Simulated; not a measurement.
K$_{3}$AuO: the gap against volume

K$_{3}$AuO, Pm-3m, a = 5.315 Å. The structure is a COD entry; whether it is the stable form wasn't checked. The program: PBE, PAW, 420 eV, Γ-centred 8×8×8 mesh on 5 atoms, Gaussian smearing 0.02 eV; no spin polarisation. Symmetry fixes shape and atoms, so the cell is only scaled; x = ln(V/V0) with V0 = 30.022 Å³/atom. The gap is read at the mesh points alone.

```tsv
x	gap y (eV)
-0.1278	0.428
-0.0943	0.470
-0.0619	0.507
-0.0305	0.538
0.0000	0.566
0.0296	0.589
0.0583	0.609
0.0953	?
```

Fit a straight line to the other rows, give the volume deformation potential of the gap and its pressure coefficient, and predict the missing gap. B0 = 18.6 GPa.

Means x = -0.03237, y = 0.52957; Σ(Δx)² = 0.02693, ΣΔxΔy = 0.02613; the slope is their ratio. y = 0.5610 + 0.9703 x. The slope is the deformation potential a = dE_g/d ln V = 0.97 eV, and dE_g/dP = −a/B0 = -52.2 meV/GPa. With a term in x² added, the coefficient of x becomes 0.8442, 13 % less, which shows how far this figure hangs on the form. At x = 0.0953 the fit asked for gives 0.653 eV. The run gave 0.631 eV, so the fit is 0.022 eV too high, 11 % of the span of the series, against an rms of 0.006 eV on the fitted rows. The row lies outside the fitted range. With a term in x² added, a fit to the same known rows predicts 0.630 eV, so most of the miss is curvature that the known rows already hold.

Spin-orbit coupling is left out, which matters for the bands of heavy elements. Semilocal functionals give gaps under the measured ones; changes of the gap mostly carry over better.

Wall-clock times with 5 atoms in the input, where recorded: PBE single point (7 runs), 9 to 11 s each; PBE cell relaxation, 64 s. They ran on one thread (processor not recorded). Each time covers all that its run computed. The program was a development build.
